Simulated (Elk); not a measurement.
BeTe under changes of volume

One of the cells (21.254 Å³/atom); the others are scaled copies at fixed shape and fractional positions:

```
Te Be
1.0
     0.00000    2.77000    2.77000
     2.77000    0.00000    2.77000
     2.77000    2.77000    0.00000
Te Be
1 1
Cartesian
  4.1550 4.1550 4.1550
  0.0000 0.0000 0.0000
```

| Item | Value |
| --- | --- |
| Program | Elk 11.2.3 (patched build) |
| Functional | LDA |
| Potentials or basis | APW+lo converged |
| rgkmax | 10 |
| k mesh | 8 × 8 × 8 |
| Occupations | fermi-dirac, width 0.05 eV |
| Spin | no spin polarisation |

```csv
volume (Å³/atom),energy over the lowest point (meV/atom),gap on the mesh (eV)
19.979,21.89,1.61
20.404,10.46,1.66
20.829,3.30,1.72
21.254,0.00,1.77
21.679,0.21,1.82
22.104,?,?
22.529,9.84,1.91
```

Task: What does the run at 22.104 Å³/atom give?

Result: Energy over the lowest point 3.58 meV/atom; gap on the mesh 1.86 eV.

Worked out: A Birch-Murnaghan fit of order 3 (a polynomial in V^(-2/3)) to the other rows has its minimum at 21.44 Å³/atom with B0 = V·E''(V) = 64 GPa and B' = 4.0. It gives 3.59 meV/atom at 22.104 Å³/atom, against the run's 3.58. A straight line through the other rows of the gap, of slope 2.52 eV per unit of ln V, gives 1.87 eV, against the run's 1.86.

Energies are extrapolated to zero smearing.

Caveats: spin-orbit coupling is left out, which moves the levels of the heavy elements; some core charge leaks from the spheres.

A mesh can miss the band edges.

Time and hardware: 7 timed runs behind this (LDA equation of state; inputs of 2 atoms) needed 47 to 60 s of wall time each (median 56 s), on 4 threads of Intel Xeon Platinum 8488C (Sapphire Rapids). Launch command: `OMP_NUM_THREADS=4 elk`. The hosts were shared with other jobs, which can slow a run.
